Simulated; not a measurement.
Level of theory: DFT PBE, scalar-relativistic, plane waves, PAW. All cells share a 420 eV cutoff and Γ-centred k meshes spaced at most 0.3 Å⁻¹ (0.19 for metals, 2π included).

Temperature and zero-point effects are left out. Only the structures computed here compete, so a lower one can exist. For metals, differences of a few meV/atom aren't resolved. No run is spin-polarised.

7 distinct structures were compared, and 5 of them are shown here.

(1) Order these relaxed structures of CaP₃ by energy, lowest first, with the energy over the lowest of them.
A.

```cif
data_structure
_symmetry_space_group_name_H-M 'Cm'
_symmetry_Int_Tables_number 8
_cell_length_a 8.9932
_cell_length_b 4.3782
_cell_length_c 5.9469
_cell_angle_alpha 90.000
_cell_angle_beta 124.380
_cell_angle_gamma 90.000
_cell_volume 193.25
loop_
_atom_site_label
_atom_site_type_symbol
_atom_site_symmetry_multiplicity
_atom_site_Wyckoff_symbol
_atom_site_fract_x
_atom_site_fract_y
_atom_site_fract_z
_atom_site_occupancy
Ca1 Ca 2 a 0.09158 0.00000 0.85302 1
P1 P 2 a 0.87608 0.50000 0.44378 1
P2 P 2 a 0.15611 0.50000 0.58906 1
P3 P 2 a 0.74453 0.00000 0.31090 1
```

B.

```cif
data_structure
_symmetry_space_group_name_H-M 'Pm-3n'
_symmetry_Int_Tables_number 223
_cell_length_a 5.2485
_cell_length_b 5.2485
_cell_length_c 5.2485
_cell_angle_alpha 90.000
_cell_angle_beta 90.000
_cell_angle_gamma 90.000
_cell_volume 144.58
loop_
_atom_site_label
_atom_site_type_symbol
_atom_site_symmetry_multiplicity
_atom_site_Wyckoff_symbol
_atom_site_fract_x
_atom_site_fract_y
_atom_site_fract_z
_atom_site_occupancy
Ca1 Ca 2 a 0.00000 0.00000 0.00000 1
P1 P 6 c 0.00000 0.50000 0.25000 1
```

C.

```cif
data_structure
_symmetry_space_group_name_H-M 'P6_3/mmc'
_symmetry_Int_Tables_number 194
_cell_length_a 5.7077
_cell_length_b 5.7077
_cell_length_c 6.3129
_cell_angle_alpha 90.000
_cell_angle_beta 90.000
_cell_angle_gamma 120.000
_cell_volume 178.10
loop_
_atom_site_label
_atom_site_type_symbol
_atom_site_symmetry_multiplicity
_atom_site_Wyckoff_symbol
_atom_site_fract_x
_atom_site_fract_y
_atom_site_fract_z
_atom_site_occupancy
Ca1 Ca 2 c 0.33333 0.66667 0.25000 1
P1 P 6 h 0.87138 0.74276 0.25000 1
```

D.

```cif
data_structure
_symmetry_space_group_name_H-M 'P-1'
_symmetry_Int_Tables_number 2
_cell_length_a 5.6119
_cell_length_b 5.6318
_cell_length_c 5.6917
_cell_angle_alpha 70.231
_cell_angle_beta 79.603
_cell_angle_gamma 74.552
_cell_volume 162.36
loop_
_atom_site_label
_atom_site_type_symbol
_atom_site_symmetry_multiplicity
_atom_site_Wyckoff_symbol
_atom_site_fract_x
_atom_site_fract_y
_atom_site_fract_z
_atom_site_occupancy
Ca1 Ca 2 i 0.67478 0.64325 0.64943 1
P1 P 2 i 0.59889 0.80007 0.10348 1
P2 P 2 i 0.00427 0.20031 0.99906 1
P3 P 2 i 0.12677 0.82088 0.60534 1
```

E.

```cif
data_structure
_symmetry_space_group_name_H-M 'R-3m:H'
_symmetry_Int_Tables_number 166
_cell_length_a 7.8643
_cell_length_b 7.8643
_cell_length_c 11.3237
_cell_angle_alpha 90.000
_cell_angle_beta 90.000
_cell_angle_gamma 120.000
_cell_volume 606.52
loop_
_atom_site_label
_atom_site_type_symbol
_atom_site_symmetry_multiplicity
_atom_site_Wyckoff_symbol
_atom_site_fract_x
_atom_site_fract_y
_atom_site_fract_z
_atom_site_occupancy
Ca1 Ca 6 c 0.33333 0.66667 0.86349 1
P1 P 18 h 0.51002 0.48998 0.31227 1
```

## Answers

(1) D (0 meV/atom), E (104 meV/atom), A (238 meV/atom), C (462 meV/atom), B (717 meV/atom).

Cost: 10 of the runs behind this (PBE cell relaxation) took 10 s to 9.8 min of wall time each (median 84 s), on one thread of Arm Neoverse V1 or Intel Xeon 6975P-C (Granite Rapids), where recorded. Launch command of the longest: `dft run input.yaml --threads 1 --pin off --max-ram 2560MiB --backend cpu --events-out ev --progress --plain --runs-dir out`. Some hosts were shared with other jobs. The program was a development build.
